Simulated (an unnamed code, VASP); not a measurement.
**Li in VASP and in the unnamed code**

```
Li
1.0
     3.15874    0.00000    0.00000
    -1.57937    2.73555    0.00000
     0.00000    0.00000    4.94021
Li
2
Cartesian
  0.0000 1.8237 1.2351
  1.5794 0.9119 3.7052
```

Change from the starting cell: z stretched by -3 % at fixed volume, PAW files.

Alike in both runs: task electric field gradients; functional PBE; k mesh 15 × 15 × 8; occupations fermi-dirac, width 0.08 eV; no spin polarisation.

|  | VASP | unnamed code |
| --- | --- | --- |
| version | VASP 6.6.1 | unnamed code |
| potentials or method | VASP PAW PBE potentials, release 64 (Li_sv) | PAW with the unnamed code's default frozen-core files, scalar-relativistic |
| plane-wave cutoff (eV) | 520 | 420 |
| valence electrons in the cell | 6 | 6 |

```tsv
	VASP	unnamed code	unnamed code less VASP
Vzz of the field gradient on the site that differs most (V/Å²)	0.2	0.2	-0.01
```

The functional is the same, so the differences come from potentials, cutoffs and numerics.
